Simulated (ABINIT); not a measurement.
Input of an ABINIT 10.8.3 (patched build) run:

The input run.abi:

```
# Datasets: ground state, then fixed potential
ndtset 2

# Pseudopotentials
pp_dirpath "./"
pseudos "Si.upf, C.upf"

# Structure
acell 3*1.0 Angstrom
rprim
     0.0000000000     2.1790000000     2.1790000000
     2.1790000000     0.0000000000     2.1790000000
     2.1790000000     2.1790000000     0.0000000000
ntypat 2
znucl 14 6
natom 2
typat 1 2
xred
     0.0000000000     0.0000000000     0.0000000000
     0.7500000000     0.7500000000     0.7500000000

# Plane-wave basis
ecut 41.0

# Exchange and correlation
ixc -150130

# Bands and occupations
occopt 3
tsmear 0.05 eV

# SCF cycle
nstep 100

# Output
iomode 3
prtwf 0
prteig 0
prtebands 0
enunit 2
prtden1 1
prtvha1 1
prtvclmb1 1
prtpot1 1
prtelf1 1

# Dataset 1
kptopt1 1
ngkpt1 10 10 10
nshiftk1 1
shiftk1 0.0 0.0 0.0
nband1 8
tolvrs1 1.0e-10

# Dataset 2: bands along G-X-W-K-G-L-U-W-L-K
iscf2 -2
getden2 1
nband2 12
nbdbuf2 2
tolwfr2 1.0e-12
kptopt2 -9
ndivsm2 5
prteig2 1
prtvol2 -3
kptbounds2
     0.0000000000     0.0000000000     0.0000000000
     0.5000000000     0.0000000000     0.5000000000
     0.5000000000     0.2500000000     0.7500000000
     0.3750000000     0.3750000000     0.7500000000
     0.0000000000     0.0000000000     0.0000000000
     0.5000000000     0.5000000000     0.5000000000
     0.6250000000     0.2500000000     0.6250000000
     0.5000000000     0.2500000000     0.7500000000
     0.5000000000     0.5000000000     0.5000000000
     0.3750000000     0.3750000000     0.7500000000
```

Potentials or basis: PseudoDojo NC SR PBEsol v0.4.1 standard.

Run with:

```sh
$ abinit run.abi > log 2>&1
```

Estimate the band gap along the path.

1.14 eV, indirect (least direct gap 4.38 eV).

Predict the band gap on the k mesh.

1.14 eV, indirect (least direct gap 4.38 eV).

Levels at the corners of the path, in eV from the valence-band top:
| point | band 1 | band 2 | band 3 | band 4 | band 5 | band 6 | band 7 | band 8 | band 9 |
| --- | --- | --- | --- | --- | --- | --- | --- | --- | --- |
| Γ | -15.47 | 0.00 | 0.00 | 0.00 | 6.11 | 7.19 | 7.19 | 7.19 | 14.42 |
| X | -10.38 | -7.88 | -3.24 | -3.24 | 1.14 | 4.13 | 13.88 | 13.88 | 14.63 |
| W | -10.14 | -7.07 | -5.10 | -4.80 | 5.06 | 9.30 | 9.39 | 9.57 | 14.08 |
| K | -10.38 | -7.34 | -5.67 | -2.64 | 2.91 | 7.63 | 11.71 | 12.32 | 12.89 |
| Γ | -15.47 | 0.00 | 0.00 | 0.00 | 6.11 | 7.19 | 7.19 | 7.19 | 14.42 |
| L | -11.85 | -8.66 | -1.06 | -1.06 | 5.31 | 7.08 | 7.08 | 9.82 | 15.91 |
| U | -10.38 | -7.34 | -5.67 | -2.64 | 2.91 | 7.63 | 11.71 | 12.32 | 12.89 |
| W | -10.14 | -7.07 | -5.10 | -4.80 | 5.06 | 9.30 | 9.39 | 9.57 | 14.08 |
| L | -11.85 | -8.66 | -1.06 | -1.06 | 5.31 | 7.08 | 7.08 | 9.82 | 15.91 |
| K | -10.38 | -7.34 | -5.67 | -2.64 | 2.91 | 7.63 | 11.71 | 12.32 | 12.89 |

**Measured values to compare with.**

“Insight into the structural, elastic and electronic properties of a new orthorhombic 6O-SiC polytype”, 2020, pmc:7200658 quotes, for a bulk crystal of SiC: band gap 2.4 eV (indirect).

Against the measured gap of SiC, 2.4 eV (indirect; quoted in “Insight into the structural, elastic and electronic properties of a new orthorhombic 6O-SiC polytype”, 2020, pmc:7200658), the calculated 1.14 eV is off by -1.26 eV. So large a miss can be the level of theory's own, or it may mean another phase, state or a wrong row. The value is that of SOGGA, without temperature or zero-point motion.

Cost: the SOGGA band structure behind this (2 atoms in its input) needed 41 s of wall time on one thread of Arm Neoverse V2. The host was shared with other jobs.
